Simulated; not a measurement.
**ThSiO4 (P2_1/c): other levels of theory at one geometry**

The task here is to estimate one member of a computed series from the others.

Computed with an electronic-structure code (DFT at several levels, plane waves, PAW, unless a step's input says otherwise).

1 further run of the same task is left out (it didn't finish).

## The system as given

It takes space group P2_1/c (No. 14, monoclinic). The conventional cell has a = 6.551 Å, b = 7.023 Å, c = 8.140 Å, α = 90.00°, β = 125.70°, γ = 90.00°. Around Th (site symmetry 1) lie 8 O at 2.39 to 2.62 Å. Around Si (site symmetry 1) lie 4 O at 1.64 to 1.65 Å. Around O (site symmetry 1) lie 1 Si at 1.65 Å. O (site symmetry 1) is surrounded by 1 Si at 1.64 Å.

As a file:

```
Th Si O
1.0
     6.55065    0.00000    0.02018
     0.00000    7.02336    0.00000
    -4.76965    0.00000    6.59583
Th Si O
4 4 16
Direct
  0.81197 0.15288 0.71570
  0.18803 0.65288 0.78430
  0.18803 0.84712 0.28430
  0.81197 0.34712 0.21570
  0.30891 0.16143 0.69822
  0.69109 0.66143 0.80178
  0.69109 0.83857 0.30178
  0.30891 0.33857 0.19822
  0.10786 0.33940 0.61162
  0.89214 0.83940 0.88838
  0.89214 0.66060 0.38838
  0.10786 0.16060 0.11162
  0.34852 0.10326 0.52298
  0.65148 0.60326 0.97702
  0.65148 0.89674 0.47702
  0.34852 0.39674 0.02298
  0.60086 0.21231 0.88080
  0.39914 0.71231 0.61920
  0.39914 0.78769 0.11920
  0.60086 0.28769 0.38080
  0.82693 0.49709 0.75266
  0.17307 0.99709 0.74734
  0.17307 0.50291 0.24734
  0.82693 0.00291 0.25266
```

An earlier run at PBE left this cell at 12.672 Å³/atom and 0.01 GPa (4×4×4 mesh), mesh gap 4.70 eV.

Levels to run: PBE+SOC; r²SCAN; PBEsol; LDA. Hardware: 8 threads of Arm Neoverse N1, shared host.

The first run:

File input.yaml:

```yaml
crystal:
  lattice:
    - [6.5506451709, 0.0, 0.0201774854]
    - [0.0, 7.0233589856, 0.0]
    - [-4.7696530583, 0.0, 6.5958297212]
  atoms:
    - { symbol: Th, position: [0.811966089, 0.1528836603, 0.7157014704] }
    - { symbol: Th, position: [0.188033911, 0.6528836603, 0.7842985296] }
    - { symbol: Th, position: [0.188033911, 0.8471163397, 0.2842985296] }
    - { symbol: Th, position: [0.811966089, 0.3471163397, 0.2157014704] }
    - { symbol: Si, position: [0.3089101889, 0.161426369, 0.6982158373] }
    - { symbol: Si, position: [0.6910898111, 0.661426369, 0.8017841627] }
    - { symbol: Si, position: [0.6910898111, 0.838573631, 0.3017841627] }
    - { symbol: Si, position: [0.3089101889, 0.338573631, 0.1982158373] }
    - { symbol: O, position: [0.1078618197, 0.3393966625, 0.6116193652] }
    - { symbol: O, position: [0.8921381803, 0.8393966625, 0.8883806348] }
    - { symbol: O, position: [0.8921381803, 0.6606033375, 0.3883806348] }
    - { symbol: O, position: [0.1078618197, 0.1606033375, 0.1116193652] }
    - { symbol: O, position: [0.3485170886, 0.1032640656, 0.5229776773] }
    - { symbol: O, position: [0.6514829114, 0.6032640656, 0.9770223227] }
    - { symbol: O, position: [0.6514829114, 0.8967359344, 0.4770223227] }
    - { symbol: O, position: [0.3485170886, 0.3967359344, 0.0229776773] }
    - { symbol: O, position: [0.6008577126, 0.2123137182, 0.8807950526] }
    - { symbol: O, position: [0.3991422874, 0.7123137182, 0.6192049474] }
    - { symbol: O, position: [0.3991422874, 0.7876862818, 0.1192049474] }
    - { symbol: O, position: [0.6008577126, 0.2876862818, 0.3807950526] }
    - { symbol: O, position: [0.8269270593, 0.4970909019, 0.7526622166] }
    - { symbol: O, position: [0.1730729407, 0.9970909019, 0.7473377834] }
    - { symbol: O, position: [0.1730729407, 0.5029090981, 0.2473377834] }
    - { symbol: O, position: [0.8269270593, 0.0029090981, 0.2526622166] }
basis:
  ecutwfc: 420
  ecutrho_ratio: 4
kpoints:
  mp_grid: { grid: [4, 4, 4] }
hamiltonian:
  xc: pbe
scf:
  occupations: { method: gaussian, width: 0.05 }
output:
  forces: true
  stress: true
  eigenvalues: true
  populations: true
  hubbard: { sites: [{ species: Th, l: f }] }
  dos: { projected: true, de: 0.02 }
  write_density: true
  write_potential: true
  elf: true
  volumetric_format: npy
magnetization:
  noncollinear: true
  spin_orbit: true
```

Started as:

```sh
$ dft run input.yaml --threads 8 --pin off --max-ram 14336MiB --backend cpu --events-out ev --progress --plain --runs-dir out
```

Steps of the session up to this table: PBE+SOC; r²SCAN; PBEsol; LDA.

One table of the session follows, with a row left open; its other results are not shown here.

| level | gap on the mesh (eV) | pressure (GPa) |
| --- | --- | --- |
| PBE | 4.70 | 0.0 |
| LDA | 4.68 | -9.7 |
| PBEsol | 4.69 | -5.2 |
| PBE+SOC | ? | ? |
| r²SCAN | 5.31 | -3.9 |

Estimate the missing values for PBE+SOC.

The run gave: gap on the mesh (eV): 4.67; pressure (GPa): -0.1. In the column «gap on the mesh (eV)» it is the lowest.

The pressure runs from -9.7 GPa (LDA) to 0.0 GPa (PBE); a negative pressure means that level wants a smaller cell, a positive one a larger cell. The gap is widest with r²SCAN (5.31 eV) and narrowest with PBE+SOC (4.67 eV). Total energies of different levels have different zeros and can't be compared.

Wall time of the runs with 24 atoms in the input: LDA single point, 25 s; PBEsol single point, 26 s; r2SCAN single point, 53 s; PBE single point, 2.3 min; PBE single point with spin-orbit coupling, 5.5 min. They ran on 8 threads of Arm Neoverse N1. This isn't a like-for-like benchmark. The machines were shared, and the program was a development build.
